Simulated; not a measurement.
The cell is ZnCdTe₂ (R3m) from a database of computed structures; cell and atoms were relaxed with r2SCAN. Space group R3m (No. 160), trigonal; conventional cell a = 4.471 Å, c = 22.070 Å, 31.84 Å³ an atom. Zn is surrounded by 4 Te at 2.64–2.70 Å; Cd is surrounded by 4 Te at 2.80–2.83 Å; Te is surrounded by 3 Zn at 2.70 Å and 1 Cd at 2.83 Å; Te is surrounded by 1 Zn at 2.64 Å and 3 Cd at 2.80 Å.

The questions ask for values computed with an electronic-structure code on this geometry. No spin polarisation and no zero-point or thermal motion.

Given (6×6×6 mesh): The PBE gap is direct at Γ: 0.71 eV.

(1) How does the gap change from PBE to r2SCAN (6×6×6)?

(2) How does the gap change from PBE to HSE06 (4×4×4)?

(3) What does PBE0 give for the gap (4×4×4 mesh)?

(4) What are ε∞ and the Born charges with PBE?

Results:

(1) r2SCAN gives a direct gap of 1.22 eV at Γ. The gap differs by +0.51 eV from PBE's.

(2) HSE06 gives a direct gap of 1.64 eV at Γ. The gap differs by +0.93 eV from PBE's.

(3) PBE0 gives a direct gap of 2.26 eV at Γ. The gap differs by +1.55 eV from PBE's.

(4) ε∞: 9.03 along x and y, 9.07 along z. Born charges, averaged over directions: Zn +2.14, Cd +2.18, Te -2.16 e.

Spin-orbit coupling is left out, which matters wherever the heavy atoms make up the band edges.

Run times: 7 timed runs behind this (inputs of 4 atoms) took 19 s to 3.9 min of wall time each (median 85 s), on 2 threads of Arm Neoverse V1. Among them: PBE band structure, 19 s; PBE relaxation, 29 s; r2SCAN relaxation, 85 s; PBE0 single point, 3.9 min. The times give a sense of scale, and aren't a controlled comparison. The hosts were shared, and the program was a development build.
